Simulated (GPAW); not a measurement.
# ScAs (Fm-3m) in GPAW: settings compared

One crystal, ScAs, is run at these levels: RPBE, revPBE, BLYP, r2SCAN; tasks: band structure.

Everything below comes from runs of GPAW 26.7.0. Logs are shortened: lines on timing, memory, paths and dates and some standing lists are left out, and cuts for length are marked. The log counts tension as positive stress, the text compression.

## (1) The crystal as given

It takes space group Fm-3m (No. 225, cubic). The conventional cell has a = 5.464 Å, b = 5.464 Å, c = 5.464 Å, α = 90.00°, β = 90.00°, γ = 90.00°. Around As (site symmetry m-3m) lie 6 Sc at 2.73 Å. Sc (site symmetry m-3m) is surrounded by 6 As at 2.73 Å.

## (2) Band structure, RPBE

Contents of run.py:

```python
from ase.dft.bandgap import bandgap
from ase.io import read, write
from ase.units import GPa
from gpaw import GPAW, PW

atoms = read('POSCAR')

calc = GPAW(mode=PW(600),
            xc='RPBE',
            kpts={'size': (8, 8, 8), 'gamma': True},
            occupations={'name': 'fermi-dirac', 'width': 0.05},
            nbands=18,
            convergence={'density': 1e-05, 'energy': 1e-05},
            maxiter=150,
            txt='gpaw.txt')
atoms.calc = calc
energy = atoms.get_potential_energy()
forces = atoms.get_forces()
stress = atoms.get_stress()
calc.write('gs.gpw')
write('result.traj', atoms)
print(f'Energy: {energy:.6f} eV')
print('Forces (eV/A):')
print(forces.round(4))
print('Stress (GPa):', (stress / GPa).round(3))
print('Fermi level:', round(calc.get_fermi_level(), 4), 'eV')
print(f'Gap: {bandgap(calc)[0]:.4f} eV, direct: {bandgap(calc, direct=True)[0]:.4f} eV')

path = atoms.cell.bandpath('GXWKGLUWLK,UX', npoints=60, eps=1e-4)
bs_calc = calc.fixed_density(kpts=path, symmetry='off', nbands=29,
                             convergence={'bands': 'CBM+6.0', 'eigenstates': 1e-6}, txt='bands.txt')
bs = bs_calc.band_structure()
bs.write('bs.json')
print(f'Gap on the path: {bandgap(bs_calc)[0]:.4f} eV')
```

Contents of POSCAR:

```
ScAs
1.0
    0.0000000000      2.7320000000      2.7320000000
    2.7320000000      0.0000000000      2.7320000000
    2.7320000000      2.7320000000      0.0000000000
As Sc
1 1
Direct
    0.5000000000      0.5000000000      0.5000000000
    0.0000000000      0.0000000000      0.0000000000
```

Potentials or basis: the program's PAW data sets (release 1.2.1) made for this functional, pw.

On the command line:

```console
> OMP_NUM_THREADS=1 python run.py
```

gpaw.txt:

```text
__  _  _
 | _ |_)|_||  |
 |__||  | ||/\| - 26.7.0

Input parameters:
  mode=PW(ecut=600.0),
  convergence={'density': 1e-05, 'energy': 1e-05},
  kpts=MonkhorstPack(size=(8, 8, 8), gamma=True),
  maxiter=150,
  nbands=18,
  occupations=Occupations(name='fermi-dirac', width=0.05),
  xc=XC(name='RPBE')

Diagonalizing LCAO Hamiltonian
Converting LCAO to pw mode

                As

       Sc

Atoms  # Å, Bohr magnetons
|   | symbol |        x |        y |        z |    initial magnetic moments |
|---|--------|----------|----------|----------|-----------------------------|
| 0 |     As | 2.732000 | 2.732000 | 2.732000 | ( 0.0000,  0.0000,  0.0000) |
| 1 |     Sc | 0.000000 | 0.000000 | 0.000000 | ( 0.0000,  0.0000,  0.0000) |

Unit cell  # Å
| periodic |        x |        y |        z |  lengths |    angles |
|----------|----------|----------|----------|----------|-----------|
|      yes | 0.000000 | 2.732000 | 2.732000 | 3.863631 | 60.000000 |
|      yes | 2.732000 | 0.000000 | 2.732000 | 3.863631 | 60.000000 |
|      yes | 2.732000 | 2.732000 | 0.000000 | 3.863631 | 60.000000 |

Number of symmetries: 48
Symmetry operations  # r_c * U_cc + t_c -> r_c
|    | kind |            matrix            |
|----|------|------------------------------|
|  0 |  σ   |  1, 0, 0,  1, 0,-1,  1,-1, 0 |
|  1 |  C2  |  1, 0, 0,  1,-1, 0,  1, 0,-1 |
|  2 |  E   |  1, 0, 0,  0, 1, 0,  0, 0, 1 |
|  3 |  σ   |  1, 0, 0,  0, 0, 1,  0, 1, 0 |
|  4 |  C4  |  1, 0,-1,  1, 0, 0,  1,-1, 0 |
|  5 |  S6  |  1, 0,-1,  1,-1, 0,  1, 0, 0 |
|  6 |  σ   |  1, 0,-1,  0, 1,-1,  0, 0,-1 |
|  7 |  C3  |  1, 0,-1,  0, 0,-1,  0, 1,-1 |
|  8 |  S6  |  1,-1, 0,  1, 0, 0,  1, 0,-1 |
|  9 |  C4  |  1,-1, 0,  1, 0,-1,  1, 0, 0 |
| 10 |  C3  |  1,-1, 0,  0,-1, 1,  0,-1, 0 |
| 11 |  σ   |  1,-1, 0,  0,-1, 0,  0,-1, 1 |
| 12 |  σ   |  0, 1, 0,  1, 0, 0,  0, 0, 1 |
| 13 |  C4  |  0, 1, 0,  0, 1,-1, -1, 1, 0 |
| 14 |  C3  |  0, 1, 0,  0, 0, 1,  1, 0, 0 |
| 15 |  S6  |  0, 1, 0, -1, 1, 0,  0, 1,-1 |
| 16 |  C2  |  0, 1,-1,  1, 0,-1,  0, 0,-1 |
| 17 |  σ   |  0, 1,-1,  0, 1, 0, -1, 1, 0 |
| 18 |  S4  |  0, 1,-1,  0, 0,-1,  1, 0,-1 |
| 19 |  C4  |  0, 1,-1, -1, 1, 0,  0, 1, 0 |
| 20 |  C3  |  0, 0, 1,  1, 0, 0,  0, 1, 0 |
| 21 |  σ   |  0, 0, 1,  0, 1, 0,  1, 0, 0 |
| 22 |  S6  |  0, 0, 1,  0,-1, 1, -1, 0, 1 |
| 23 |  C4  |  0, 0, 1, -1, 0, 1,  0,-1, 1 |
| 24 |  S4  |  0, 0,-1,  1, 0,-1,  0, 1,-1 |
| 25 |  C3  |  0, 0,-1,  0, 1,-1,  1, 0,-1 |
| 26 |  C2  |  0, 0,-1,  0,-1, 0, -1, 0, 0 |
| 27 |  S6  |  0, 0,-1, -1, 0, 0,  0,-1, 0 |
| 28 |  S4  |  0,-1, 1,  1,-1, 0,  0,-1, 0 |
| 29 |  C4  |  0,-1, 1,  0, 0, 1, -1, 0, 1 |
| 30 |  C2  |  0,-1, 1,  0,-1, 0,  1,-1, 0 |
| 31 |  σ   |  0,-1, 1, -1, 0, 1,  0, 0, 1 |
| 32 |  C3  |  0,-1, 0,  1,-1, 0,  0,-1, 1 |
| 33 |  S6  |  0,-1, 0,  0, 0,-1, -1, 0, 0 |
| 34 |  S4  |  0,-1, 0,  0,-1, 1,  1,-1, 0 |
| 35 |  C2  |  0,-1, 0, -1, 0, 0,  0, 0,-1 |
| 36 |  C2  | -1, 1, 0,  0, 1, 0,  0, 1,-1 |
| 37 |  S6  | -1, 1, 0,  0, 1,-1,  0, 1, 0 |
| 38 |  S4  | -1, 1, 0, -1, 0, 1, -1, 0, 0 |
| 39 |  C3  | -1, 1, 0, -1, 0, 0, -1, 0, 1 |
| 40 |  S6  | -1, 0, 1,  0, 0, 1,  0,-1, 1 |
| 41 |  C2  | -1, 0, 1,  0,-1, 1,  0, 0, 1 |
| 42 |  C3  | -1, 0, 1, -1, 1, 0, -1, 0, 0 |
| 43 |  S4  | -1, 0, 1, -1, 0, 0, -1, 1, 0 |
| 44 |  C2  | -1, 0, 0,  0, 0,-1,  0,-1, 0 |
| 45 |  i   | -1, 0, 0,  0,-1, 0,  0, 0,-1 |
| 46 |  σ   | -1, 0, 0, -1, 1, 0, -1, 0, 1 |
| 47 |  C2  | -1, 0, 0, -1, 0, 1, -1, 1, 0 |

BZ-sampling:
  Number of BZ points: 512
  Number of IBZ points: 29

  Monkhorst-Pack size: [8, 8, 8]
  Monkhorst-Pack shift: [0.0625, 0.0625, 0.0625]

K-points  # in reciprocal-cell coordinates
|     |                                coordinates |     weight |
|-----|--------------------------------------------|------------|
|   0 | (  0.00000000,   0.00000000,   0.00000000) | 0.00195312 |
|   1 | (  0.12500000,   0.12500000,   0.00000000) | 0.01171875 |
|   2 | (  0.12500000,   0.12500000,   0.12500000) | 0.01562500 |
|   3 | (  0.25000000,   0.12500000,   0.12500000) | 0.02343750 |
|   4 | (  0.25000000,   0.25000000,   0.00000000) | 0.01171875 |
|   5 | (  0.25000000,   0.25000000,   0.12500000) | 0.04687500 |
|   6 | (  0.25000000,   0.25000000,   0.25000000) | 0.01562500 |
|   7 | (  0.37500000,   0.25000000,  -0.37500000) | 0.04687500 |
|   8 | (  0.37500000,   0.25000000,   0.12500000) | 0.04687500 |
|   9 | (  0.37500000,   0.25000000,   0.25000000) | 0.04687500 |
| ... |                                            |            |
|  28 | (  0.50000000,   0.50000000,   0.50000000) | 0.00781250 |

Plane wave coefficients: 1380
Cutoff: 600.0 eV

Spin-components: 1 (collinear spins)
Bands:           18
Projectors:      11
Spin-degeneracy: 2
Datatype:        complex128

Parallelization:
  kpt:    1
  domain: 1
  band:   1

Density:
  Valence electrons: 16.0
  Components: 1
  Grid points: [24 24 24]
  Charge: 0.0  # |e|

Potential:
  Grid points: [24 24 24]

species:
  As:
    name:    Arsenic
    Z:       33.0
    valence: 5
    core:    28
    charge:  0.0  # [|e|]
    compensation charges:
      type: gauss
      rc: 0.33  # [Å]
      lmax: 2
    cutoffs:
      filter: 1.87  # [Å]
      core: 2.96  # [Å]
    projectors
    | kind |    occ | energy [eV] | rcut [Å] |
    |------|--------|-------------|----------|
    |   4s |  2.000 |     -14.426 |    1.058 |
    |   4p |  3.000 |      -5.163 |    1.058 |
    |    s |        |      12.785 |    1.058 |
    |    p |        |      22.048 |    1.058 |
    |    d |        |       0.000 |    1.058 |

    Using partial waves for As as LCAO basis

  Sc:
    name:    Scandium
    Z:       21.0
    valence: 11
    core:    10
    charge:  0.0  # [|e|]
    compensation charges:
      type: gauss
      rc: 0.39  # [Å]
      lmax: 2
    cutoffs:
      filter: 2.14  # [Å]
      core: 1.08  # [Å]
    projectors
    | kind |    occ | energy [eV] | rcut [Å] |
    |------|--------|-------------|----------|
    |   3s |  2.000 |     -55.139 |    1.228 |
    |   4s |  2.000 |      -4.144 |    1.228 |
    |   3p |  6.000 |     -33.670 |    1.281 |
    |   4p |  0.000 |      -1.480 |    1.281 |
    |   3d |  1.000 |      -3.185 |    1.196 |
    |    d |        |      24.027 |    1.196 |

    Using partial waves for Sc as LCAO basis

Reference energy: -82302.725365  # eV

eigensolver:
  PPCG
  Converge bands: occupied
  niter=2

density mixing:
  MSR1-Mixer
  Pratt-step length: 0.05
  Maximum mixing coefficient: 0.75
  Old densities: 10
  SVD Regularization: 0.005
  Good broyden scale: 1.0
  Trust region scale: 1.0
  Backstep threshold: 4.0
  History deletion threshold: 6.0
  Fourier metric: weight=20.0, sigma=0.015

occupation numbers:
  Fermi-Dirac:
    width: 0.0500  # eV

poisson solver:
  ecut: 4800.0  # eV

xc functional:
  name: RPBE with 2 nearest neighbor stencil

convergence criteria:
- Maximum integral of absolute [dens]ity change: 1e-05 electrons / valence electron
- Maximum [total energy] change in last 3 cyles: 1e-05 eV / valence electron
- Maximum integral of absolute [eigenst]ate change: 4e-08 eV^2 / valence electron
maximum number of iterations: 150

SCF iterations
|iter     | |      energy | eigst |  dens |
|---------|-|-------------|-------|-------|
|iter:   1| |  -11.565157 | +0.07 |       |
|iter:   2| |  -11.496452 | -1.73 | -1.14 |
|iter:   3| |  -11.354883 | -1.40 | -1.19 |
|iter:   4| |  -11.367511 | -3.00 | -1.66 |
|iter:   5| |  -11.373717 | -2.65 | -1.92 |
|iter:   6| |  -11.373706 | -4.59 | -3.22 |
|iter:   7| |  -11.373706c| -6.34 | -3.77 |
|iter:   8| |  -11.373707c| -6.51 | -4.18 |
|iter:   9| |  -11.373707c| -7.72c| -5.25c|

Converged in 9 steps
Energy contributions relative to reference atoms: (reference = -82302.725365)

Energy contributions:
  Kinetic:          15.192099
  Coulomb:         -14.753585
  Zero:              0.108712
  External:          0.000000
  Xc:              -11.919705
  Entropy:          -0.002455
  Spinorbit:         0.000000
  ----------------------------
  Free energy:     -11.374934
  Extrapolated:    -11.373707

dipole moment: (-14.616710, -14.616710, -14.616710)  # |e|*Ang

Fermi level: 7.011
Eigenvalues  # (at kpt = [0.000, 0.000, 0.000])
| band index |      eig [eV] | occ [0-2] |
|------------|---------------|-----------|
|          0 |       -42.714 |     2.000 |
|          1 |       -21.245 |     2.000 |
|          2 |       -21.245 |     2.000 |
|          3 |       -21.245 |     2.000 |
|          4 |        -4.583 |     2.000 |
|          5 |         7.952 |     0.000 |
|          6 |         7.952 |     0.000 |
|          7 |         7.952 |     0.000 |
|          8 |         8.066 |     0.000 |
|          9 |         8.066 |     0.000 |
|         10 |         8.066 |     0.000 |
|         11 |         8.461 |     0.000 |
|         12 |         8.461 |     0.000 |
|        ... |               |           |
|         17 |        18.369 |     0.000 |

No gap
No difference between direct/indirect transitions

Forces  # eV/Ang
|       x |       y |       z |
|---------|---------|---------|
| 0.00000 | 0.00000 | 0.00000 |  # As   0
| 0.00000 | 0.00000 | 0.00000 |  # Sc   1

Stress tensor  # eV/Ang^3
|         x |         y |         z |
|-----------|-----------|-----------|
| -0.021072 |  0.000000 |  0.000000 |
|  0.000000 | -0.021072 |  0.000000 |
|  0.000000 |  0.000000 | -0.021072 |

# Writing to gs.gpw (mode='')
```

Run time: 36 s. Hardware: 1 thread of Arm Neoverse V2, shared host; peak memory 0.24 GiB.

What came out:

```yaml
Free_energy: -11.3749 eV
Pressure: 3.4 GPa
Band_gap_along_the_path: none (metal or under the smearing width)
```

Levels at the corners of the path, in eV from the Fermi level:
```tsv
point	band 4	band 5	band 6	band 7	band 8	band 9	band 10	band 11	band 12	band 13
Γ	-28.26	-11.59	0.94	0.94	0.94	1.05	1.05	1.05	1.45	1.45
X	-28.29	-10.03	-3.71	-0.94	-0.94	-0.49	2.10	2.98	2.98	3.50
W	-28.29	-9.84	-3.01	-3.01	-2.41	2.27	2.27	2.85	2.98	3.31
K	-28.28	-9.88	-3.37	-3.09	-1.52	1.18	2.73	3.07	3.30	3.54
Γ	-28.26	-11.59	0.94	0.94	0.94	1.05	1.05	1.05	1.45	1.45
L	-28.26	-9.92	-4.82	-1.91	-1.91	2.56	2.56	3.00	4.18	6.14
U	-28.28	-9.88	-3.37	-3.09	-1.52	1.18	2.73	3.07	3.30	3.54
W	-28.29	-9.84	-3.01	-3.01	-2.41	2.27	2.27	2.85	2.98	3.31
L	-28.26	-9.92	-4.82	-1.91	-1.91	2.56	2.56	3.00	4.18	6.14
K	-28.28	-9.88	-3.37	-3.09	-1.52	1.18	2.73	3.07	3.30	3.54
U	-28.28	-9.88	-3.37	-3.09	-1.52	1.18	2.73	3.07	3.30	3.54
X	-28.29	-10.03	-3.71	-0.94	-0.94	-0.49	2.10	2.98	2.98	3.50
```

## (3) Band structure, revPBE

Edit run.py of step 2 so:

```diff
@@ -8,3 +8,3 @@
 calc = GPAW(mode=PW(600),
-            xc='RPBE',
+            xc='revPBE',
             kpts={'size': (8, 8, 8), 'gamma': True},
@@ -28,3 +28,3 @@
 
-path = atoms.cell.bandpath('GXWKGLUWLK,UX', npoints=60, eps=1e-4)
+path = atoms.cell.bandpath('GXWKGLUWLK,UX', npoints=100, eps=1e-4)
 bs_calc = calc.fixed_density(kpts=path, symmetry='off', nbands=29,
```

POSCAR is that of step 2.

Potentials or basis: the program's PAW data sets (release 1.2.1) made for this functional, pw.

On the command line:

```console
> OMP_NUM_THREADS=1 python run.py
```

gpaw.txt:

```text
__  _  _
 | _ |_)|_||  |
 |__||  | ||/\| - 26.7.0

Input parameters:
  mode=PW(ecut=600.0),
  convergence={'density': 1e-05, 'energy': 1e-05},
  kpts=MonkhorstPack(size=(8, 8, 8), gamma=True),
  maxiter=150,
  nbands=18,
  occupations=Occupations(name='fermi-dirac', width=0.05),
  xc=XC(name='revPBE')

Diagonalizing LCAO Hamiltonian
Converting LCAO to pw mode

                As

       Sc

Atoms  # Å, Bohr magnetons
|   | symbol |        x |        y |        z |    initial magnetic moments |
|---|--------|----------|----------|----------|-----------------------------|
| 0 |     As | 2.732000 | 2.732000 | 2.732000 | ( 0.0000,  0.0000,  0.0000) |
| 1 |     Sc | 0.000000 | 0.000000 | 0.000000 | ( 0.0000,  0.0000,  0.0000) |

Unit cell  # Å
| periodic |        x |        y |        z |  lengths |    angles |
|----------|----------|----------|----------|----------|-----------|
|      yes | 0.000000 | 2.732000 | 2.732000 | 3.863631 | 60.000000 |
|      yes | 2.732000 | 0.000000 | 2.732000 | 3.863631 | 60.000000 |
|      yes | 2.732000 | 2.732000 | 0.000000 | 3.863631 | 60.000000 |

Number of symmetries: 48
Symmetry operations  # r_c * U_cc + t_c -> r_c
|    | kind |            matrix            |
|----|------|------------------------------|
|  0 |  σ   |  1, 0, 0,  1, 0,-1,  1,-1, 0 |
|  1 |  C2  |  1, 0, 0,  1,-1, 0,  1, 0,-1 |
|  2 |  E   |  1, 0, 0,  0, 1, 0,  0, 0, 1 |
|  3 |  σ   |  1, 0, 0,  0, 0, 1,  0, 1, 0 |
|  4 |  C4  |  1, 0,-1,  1, 0, 0,  1,-1, 0 |
|  5 |  S6  |  1, 0,-1,  1,-1, 0,  1, 0, 0 |
|  6 |  σ   |  1, 0,-1,  0, 1,-1,  0, 0,-1 |
|  7 |  C3  |  1, 0,-1,  0, 0,-1,  0, 1,-1 |
|  8 |  S6  |  1,-1, 0,  1, 0, 0,  1, 0,-1 |
|  9 |  C4  |  1,-1, 0,  1, 0,-1,  1, 0, 0 |
| 10 |  C3  |  1,-1, 0,  0,-1, 1,  0,-1, 0 |
| 11 |  σ   |  1,-1, 0,  0,-1, 0,  0,-1, 1 |
| 12 |  σ   |  0, 1, 0,  1, 0, 0,  0, 0, 1 |
| 13 |  C4  |  0, 1, 0,  0, 1,-1, -1, 1, 0 |
| 14 |  C3  |  0, 1, 0,  0, 0, 1,  1, 0, 0 |
| 15 |  S6  |  0, 1, 0, -1, 1, 0,  0, 1,-1 |
| 16 |  C2  |  0, 1,-1,  1, 0,-1,  0, 0,-1 |
| 17 |  σ   |  0, 1,-1,  0, 1, 0, -1, 1, 0 |
| 18 |  S4  |  0, 1,-1,  0, 0,-1,  1, 0,-1 |
| 19 |  C4  |  0, 1,-1, -1, 1, 0,  0, 1, 0 |
| 20 |  C3  |  0, 0, 1,  1, 0, 0,  0, 1, 0 |
| 21 |  σ   |  0, 0, 1,  0, 1, 0,  1, 0, 0 |
| 22 |  S6  |  0, 0, 1,  0,-1, 1, -1, 0, 1 |
| 23 |  C4  |  0, 0, 1, -1, 0, 1,  0,-1, 1 |
| 24 |  S4  |  0, 0,-1,  1, 0,-1,  0, 1,-1 |
| 25 |  C3  |  0, 0,-1,  0, 1,-1,  1, 0,-1 |
| 26 |  C2  |  0, 0,-1,  0,-1, 0, -1, 0, 0 |
| 27 |  S6  |  0, 0,-1, -1, 0, 0,  0,-1, 0 |
| 28 |  S4  |  0,-1, 1,  1,-1, 0,  0,-1, 0 |
| 29 |  C4  |  0,-1, 1,  0, 0, 1, -1, 0, 1 |
| 30 |  C2  |  0,-1, 1,  0,-1, 0,  1,-1, 0 |
| 31 |  σ   |  0,-1, 1, -1, 0, 1,  0, 0, 1 |
| 32 |  C3  |  0,-1, 0,  1,-1, 0,  0,-1, 1 |
| 33 |  S6  |  0,-1, 0,  0, 0,-1, -1, 0, 0 |
| 34 |  S4  |  0,-1, 0,  0,-1, 1,  1,-1, 0 |
[... 109 lines left out ...]

Reference energy: -82299.702182  # eV

eigensolver:
  PPCG
  Converge bands: occupied
  niter=2

density mixing:
  MSR1-Mixer
  Pratt-step length: 0.05
  Maximum mixing coefficient: 0.75
  Old densities: 10
  SVD Regularization: 0.005
  Good broyden scale: 1.0
  Trust region scale: 1.0
  Backstep threshold: 4.0
  History deletion threshold: 6.0
  Fourier metric: weight=20.0, sigma=0.015

occupation numbers:
  Fermi-Dirac:
    width: 0.0500  # eV

poisson solver:
  ecut: 4800.0  # eV

xc functional:
  name: revPBE with 2 nearest neighbor stencil

convergence criteria:
- Maximum integral of absolute [dens]ity change: 1e-05 electrons / valence electron
- Maximum [total energy] change in last 3 cyles: 1e-05 eV / valence electron
- Maximum integral of absolute [eigenst]ate change: 4e-08 eV^2 / valence electron
maximum number of iterations: 150

SCF iterations
|iter     | |      energy | eigst |  dens |
|---------|-|-------------|-------|-------|
|iter:   1| |  -11.677932 | -0.00 |       |
|iter:   2| |  -11.610641 | -1.87 | -1.14 |
|iter:   3| |  -11.471334 | -1.43 | -1.19 |
|iter:   4| |  -11.482887 | -3.04 | -1.66 |
|iter:   5| |  -11.488422 | -2.79 | -1.93 |
|iter:   6| |  -11.488413 | -4.66 | -3.27 |
|iter:   7| |  -11.488413c| -6.43 | -3.81 |
|iter:   8| |  -11.488414c| -6.67 | -4.22 |
|iter:   9| |  -11.488414c| -7.80c| -5.31c|

Converged in 9 steps
Energy contributions relative to reference atoms: (reference = -82299.702182)

Energy contributions:
  Kinetic:          15.035849
  Coulomb:         -14.671433
  Zero:              0.117544
  External:          0.000000
  Xc:              -11.969134
  Entropy:          -0.002481
  Spinorbit:         0.000000
  ----------------------------
  Free energy:     -11.489654
  Extrapolated:    -11.488414

dipole moment: (-14.622455, -14.622455, -14.622455)  # |e|*Ang

Fermi level: 6.982
Eigenvalues  # (at kpt = [0.000, 0.000, 0.000])
| band index |      eig [eV] | occ [0-2] |
|------------|---------------|-----------|
|          0 |       -42.700 |     2.000 |
|          1 |       -21.248 |     2.000 |
|          2 |       -21.248 |     2.000 |
|          3 |       -21.248 |     2.000 |
|          4 |        -4.614 |     2.000 |
|          5 |         7.927 |     0.000 |
|          6 |         7.927 |     0.000 |
|          7 |         7.927 |     0.000 |
|          8 |         8.030 |     0.000 |
|          9 |         8.030 |     0.000 |
|         10 |         8.030 |     0.000 |
|         11 |         8.433 |     0.000 |
|         12 |         8.433 |     0.000 |
|        ... |               |           |
|         17 |        18.355 |     0.000 |

No gap
No difference between direct/indirect transitions

Forces  # eV/Ang
|       x |        y |        z |
|---------|----------|----------|
| 0.00000 | -0.00000 | -0.00000 |  # As   0
| 0.00000 |  0.00000 |  0.00000 |  # Sc   1

Stress tensor  # eV/Ang^3
|         x |         y |         z |
|-----------|-----------|-----------|
| -0.017146 | -0.000000 | -0.000000 |
| -0.000000 | -0.017146 | -0.000000 |
| -0.000000 | -0.000000 | -0.017146 |

# Writing to gs.gpw (mode='')
```

It took 48 s on 1 thread of Arm Neoverse V2, shared host; peak memory 0.27 GiB.

Results:

- Free energy: -11.4897 eV
- Pressure: 2.7 GPa
- Band gap along the path: none (metal or under the smearing width)

Levels at the corners of the path, in eV from the Fermi level:
| point | band 5 | band 6 | band 7 | band 8 | band 9 | band 10 | band 11 | band 12 |
| --- | --- | --- | --- | --- | --- | --- | --- | --- |
| Γ | -11.60 | 0.94 | 0.94 | 0.94 | 1.05 | 1.05 | 1.05 | 1.45 |
| X | -10.04 | -3.70 | -0.93 | -0.93 | -0.49 | 2.11 | 2.97 | 2.97 |
| W | -9.84 | -3.01 | -3.01 | -2.41 | 2.26 | 2.26 | 2.84 | 2.97 |
| K | -9.88 | -3.37 | -3.09 | -1.52 | 1.17 | 2.72 | 3.07 | 3.30 |
| Γ | -11.60 | 0.94 | 0.94 | 0.94 | 1.05 | 1.05 | 1.05 | 1.45 |
| L | -9.92 | -4.82 | -1.91 | -1.91 | 2.56 | 2.56 | 3.00 | 4.17 |
| U | -9.88 | -3.37 | -3.09 | -1.52 | 1.17 | 2.72 | 3.07 | 3.30 |
| W | -9.84 | -3.01 | -3.01 | -2.41 | 2.26 | 2.26 | 2.84 | 2.97 |
| L | -9.92 | -4.82 | -1.91 | -1.91 | 2.56 | 2.56 | 3.00 | 4.17 |
| K | -9.88 | -3.37 | -3.09 | -1.52 | 1.17 | 2.72 | 3.07 | 3.30 |
| U | -9.88 | -3.37 | -3.09 | -1.52 | 1.17 | 2.72 | 3.07 | 3.30 |
| X | -10.04 | -3.70 | -0.93 | -0.93 | -0.49 | 2.11 | 2.97 | 2.97 |

(Part 1 of 2 ends here.)
